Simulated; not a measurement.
Br: the effect of functional

Crystal: Br.

```
Br
1.0
     3.36325   -2.32255    0.00000
     3.36325    2.32255    0.00000
     0.00000    0.00000    8.70230
Br
4
Cartesian
  3.3632 0.6266 3.3948
  3.3632 1.6959 7.7459
  3.3632 -0.6266 5.3075
  3.3632 -1.6959 0.9564
```

Alike in all runs:

```yaml
Program: an electronic-structure code
Task: band structure
Potentials_or_basis: all-electron LAPW, scalar-relativistic
Cutoff: 319 eV (chosen from the basis error)
Basis_error_allowed: 0.002 eV/atom
k_mesh: 7 × 7 × 3
Occupations: fermi-dirac, width 0.05 eV
Spin: no spin polarisation
```

| functional | gap on the mesh (eV) | pressure (GPa) | largest force (eV/Å) |
| --- | --- | --- | --- |
| PBEsol | 1.85 | 0.1 | 0.72 |
| LDA | 1.76 | -1.2 | 0.69 |
| r2SCAN | 2.23 | 0.7 | 0.59 |
| PBE | ? | ? | ? |

Problem. What does the run with functional PBE give?

Solution. gap on the mesh 1.91 eV; pressure 1.8 GPa; largest force 0.87 eV/Å.

A k mesh can miss the band edges.

Cost: 4 timed runs behind this (inputs of 4 atoms) took 89 s to 1.7 min of wall time each, on 2 threads of Intel Xeon at 2.5 GHz (Skylake/Cascade Lake). The hosts were shared, so the times are rough. The program was a development build.
